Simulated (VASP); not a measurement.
Write the native input for VASP 6.6.1 that does the following.

- Task: single point
- Functional: PBE
- Potentials or basis: VASP PAW PBE potentials, release 64 (Te_GW, Sr_sv_GW)
- Cutoff: 450 eV
- k mesh: 4 × 4 × 4
- Occupations: gaussian, width 0.02 eV
- Spin: no spin polarisation
- Further INCAR settings: ALGO = Normal; EDIFF = 1e-07; NBANDS = 15

The structure of SrTe lies in POSCAR:

```
SrTe
1.0
    4.0879160000      0.0000000000      0.0000000000
    0.0000000000      4.0879160000      0.0000000000
    0.0000000000      0.0000000000      4.0879160000
Te Sr
1 1
Direct
    0.5000000000      0.5000000000      0.5000000000
    0.0000000000      0.0000000000      0.0000000000
```

The cell comes from a database or a generator and needn't be the stable form of this composition.

These files were run (other wordings do the same):

INCAR

```
SYSTEM = SrTe
  PREC = Accurate
  ENCUT = 450
  EDIFF = 1E-7
  ISMEAR = 0
  SIGMA = 0.02
  LREAL = .False.
  LASPH = .True.
  NELM = 60
  ALGO = Normal
  ISIF = 2
  LWAVE = .False.
  LCHARG = .True.
  GGA = PE
  LELF = .True.
  LVHAR = .True.
  NBANDS = 15
```

KPOINTS

```
regular mesh
0
Gamma
  4 4 4
  0 0 0
```

Potentials or basis: VASP PAW PBE potentials, release 64 (Te_GW, Sr_sv_GW).

The run is started by

```sh
$ cat potpaw_PBE.64/Te_GW/POTCAR potpaw_PBE.64/Sr_sv_GW/POTCAR > POTCAR
$ mpirun -np 1 vasp_std > vasp.out
```

Results of the run:

```
Pressure               : 0.2 GPa
Band gap on the k mesh : 0.45 eV, direct
```

Caveat: spin-orbit coupling is left out, which moves the levels of the heavy elements.

Wall time 13 s on 1 thread of Intel(R) Xeon(R) Platinum 8488C (Sapphire Rapids), on a shared host, peak memory 0.16 GiB.
